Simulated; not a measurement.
# SrAlGeH (P3m1), clamped-ion strain scan

Computed with an electronic-structure code, DFT PBEsol, scalar-relativistic, plane waves, PAW. The runs took a 420 eV cutoff, a Γ-centred 9×9×6 mesh and Gaussian smearing (0.05 eV). No spin polarisation. Energies are free energies at this smearing, counted from the undisturbed cell; pressure is positive in compression.

The undisturbed cell (as given, not relaxed at this level; it stands at -1.9 GPa, and it needn't be the usual structure):

```
Sr Al Ge H
1.0
     4.26579    0.00000    0.00000
    -2.13290    3.69428    0.00000
     0.00000    0.00000    4.96727
Sr Al Ge H
1 1 1 1
Direct
  0.33333 0.66667 0.00460
  0.00000 0.00000 0.45805
  0.66667 0.33333 0.56130
  0.00000 0.00000 0.10525
```

The cell is strained by ε times the Voigt pattern (1, 0, 0, 0, 0, 0) (xx, yy, zz, yz, xz, xy; engineering shear) with fractional coordinates fixed.

```
      ε  ΔE (meV/atom)
-0.1000           82.2
-0.0500           11.6
 0.0000            0.0
 0.0250           10.8
 0.0750           56.4
```

Predict the pressure (GPa) at each point.

| ε | pressure (GPa) |
| --- | --- |
| -0.1000 | 6.7 |
| -0.0500 | 1.7 |
| 0.0000 | -1.9 |
| 0.0250 | -3.2 |
| 0.0750 | -5.2 |

Run times: 5 of the runs behind this (PBEsol single point; inputs of 4 atoms) needed 12 to 31 s of wall time each (median 25 s), on one thread (processor not recorded). The program was a development build.
